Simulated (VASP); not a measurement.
The system is ScS.

```
Sc S
1.0
     0.00000    2.58300    2.58300
     2.58300    0.00000    2.58300
     2.58300    2.58300    0.00000
Sc S
1 1
Cartesian
  2.5830 2.5830 2.5830
  0.0000 0.0000 0.0000
```

| Property | Result |
| --- | --- |
| Program | VASP 6.6.1 |
| Task | relaxation of cell and atoms |
| Functional | PBE |
| Potentials or basis | VASP PAW PBE potentials, release 54 (Sc_sv, S) |
| Cutoff | 600 eV |
| k mesh | 9 × 9 × 9 |
| Occupations | fermi-dirac, width 0.05 eV |
| Spin | no spin polarisation |

At the start: pressure 3.5 GPa; volume 17.23 Å³/atom.

Task: How do energy, volume and symmetry change on relaxing?

Result: Over 3 steps the energy falls by 5.9 meV/atom and the volume is 17.80 Å³/atom (+3.3 %); space group Fm-3m (No. 225, to 0.05 Å).

Step by step:
```csv
step,energy change (eV),largest force (eV/Å),pressure (GPa),volume (Å³)
1,0.0000,0.0000,3.46,34.47
2,-0.0071,0.0000,-2.01,36.36
3,-0.0119,0.0000,0.00,35.60
```

Final structure:
```xyz
2
Lattice="0.0000 2.6110 2.6110 2.6110 0.0000 2.6110 2.6110 2.6110 0.0000" Properties=species:S:1:pos:R:3 pbc="T T T"
Sc    2.6110    2.6110    2.6110
S     0.0000    0.0000    0.0000
```

The PBE cell relaxation behind this (2 atoms in its input) took 23 s (wall time) on one MPI rank of Intel Xeon 6975P-C (Granite Rapids). Launch command: `mpirun -np 1 vasp_std > vasp.out`. The host was shared with other jobs, which can slow a run.
